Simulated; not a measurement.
All numbers below come from DFT PBE, scalar-relativistic, plane waves, PAW, and for the lanthanide a 4f-in-core norm-conserving potential. Cutoff 630 eV, Γ-centred meshes of about 0.25 Å⁻¹ or finer for metals and 0.3 Å⁻¹ for insulators (2π included), Gaussian smearing. No spin polarisation.

These are static total energies at zero pressure.

Two relaxed structures of DyZn:

A.

```
CELL_PARAMETERS angstrom
3.55624 0.00000 0.00000
0.00000 3.55624 0.00000
0.00000 0.00000 3.55624
ATOMIC_POSITIONS crystal
Dy 0.50000 0.50000 0.50000
Zn 0.00000 0.00000 0.00000
```

B.

```
CELL_PARAMETERS angstrom
4.97741 0.00000 0.00000
-2.48870 4.31056 0.00000
0.00000 0.00000 4.55830
ATOMIC_POSITIONS crystal
Dy 0.33333 0.66667 0.75000
Dy 0.66667 0.33333 0.25000
Zn 0.00000 0.00000 0.25000
Zn 0.00000 0.00000 0.75000
```

Question: Which would you expect to be lower, and how large is the difference?

Answer: A is lower, by 249 meV/atom. A has the caesium chloride type, space group Pm-3m (No. 221), 22.5 Å³/atom and no gap on its mesh; B has space group P6_3/mmc (No. 194), 24.5 Å³/atom and no gap. Counting all near atoms (those within 1.25 times the shortest distance at each site; a plus sign parts nearer from farther groups), A has Dy 8+6, Zn 8+6 and B has Dy 3, Zn 2. The denser one is the lower, and pressure would at first widen the difference. Both come from trial cells of a structure search. A has the structure into which a cell as deposited in COD relaxes.

With atoms moved at random, A came back. B had no clear such test and can be a saddle point.

The lanthanide is trivalent by construction, without f bands, f moments or other valences.

Wall time of the runs, where recorded: PBE cell relaxation (4 runs, 2 to 4 atoms), 28 s to 2.6 min each on one thread; PBE phonon run, 11 min on 3 threads. They ran on Arm Neoverse V1. Launch command of the longest: `dft run input.yaml --threads 3 --pin off --max-ram 8448MiB --backend cpu --events-out ev --progress --plain --runs-dir out`. Each time covers all that its run computed. The hosts were shared, so the times are rough. The program was a development build.
